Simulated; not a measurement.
A series in volume per atom on GdCu

All results are calculated. Periodic Kohn-Sham DFT of a crystal at fixed atoms; pressure and stress are positive in compression; the energy is the free energy less that of spherical unpolarised free atoms; site moments are those in the method's own spheres, positive along +z.

Cell of the first row (space group Pm-3m, No. 221):
```
GdCu
1.0
      3.4547     0.0000     0.0000
      0.0000     3.4547     0.0000
      0.0000     0.0000     3.4547
Gd Cu
1 1
Direct
  0.50000 0.50000 0.50000
  0.00000 0.00000 0.00000
```

Settings of every row: method all-electron LAPW; functional PBE; relativity scalar; k mesh 9x9x9; filling fermi-dirac; smearing width 0.08 eV; basis error target 1 meV/atom; nucleus gaussian.

Atom:
| element | start moment (bohr magneton) |
| --- | --- |
| Gd | 7 |
| Cu | 0 |

Limits: no spin-orbit coupling on heavy atoms; open f shell, the state may not be the lowest; with one magnetic atom in the cell only parallel moments are possible.

| row | volume per atom (Å³) | pressure (GPa) | energy less free atoms (eV/atom) |
| --- | --- | --- | --- |
| 1 | 20.615 | 3.495 | -9.146 |
| 2 | 21.045 | ? | ? |
| 3 | 21.474 | 0.565 | -9.1566 |
| 4 | 21.904 | -0.684 | -9.1564 |
| 5 | 22.333 | -1.809 | -9.153 |

Cell moment is 7.09 bohr magneton in every row.

Question: what pressure and energy less free atoms should row 2 give?

Worked fit of pressure. Take u = (V_r/V)^(2/3) − 1 with V_r = 21.689 Å³ an atom, which is twice the finite (Eulerian) strain; such expansions in the strain, on which the Birch-Murnaghan equation of state is built, carry the rest volume and the bulk modulus. The shown rows have u = 0.03444, 0.00666, -0.00655, -0.01932. Least squares give pressure = −0.0763 + 94.701 × u + 261.05 × u² GPa; a straight line predicts inner rows, each left out in turn, worse (root mean square 0.12 against 0.0028 GPa). The rows lie off it by 0.000, -0.001, 0.001, -0.001. The withheld row has u = 0.0203, so the fit gives −0.0763 + 94.701 × (0.0203) + 261.05 × (0.0203)² = 1.954 GPa.

The calculation gave 1.954 GPa. The fit meets it to the printed digit.

Worked fit of energy less free atoms. Take u = (V_r/V)^(2/3) − 1 with V_r = 21.689 Å³ an atom, which is twice the finite (Eulerian) strain; such expansions in the strain, on which the Birch-Murnaghan equation of state is built, carry the rest volume and the bulk modulus. The shown rows have u = 0.03444, 0.00666, -0.00655, -0.01932. Least squares give energy less free atoms = −9.15692 − 0.0161 × u + 9.674 × u² eV/atom; a straight line predicts inner rows, each left out in turn, worse (root mean square 0.0043 against 2e-06 eV/atom). All shown rows lie on it to the printed digit. The withheld row has u = 0.0203, so the fit gives −9.15692 − 0.0161 × (0.0203) + 9.674 × (0.0203)² = -9.1533 eV/atom.

The calculation gave -9.1532 eV/atom. The fit lies 0.0001 eV/atom (0.94 % of the column's range) below it, one unit of the last digit.

Cost: 5 timed runs behind this (inputs of 2 atoms) took 23 to 31 s of wall time each (median 25 s), on one thread (processor not recorded). The program was a development build.
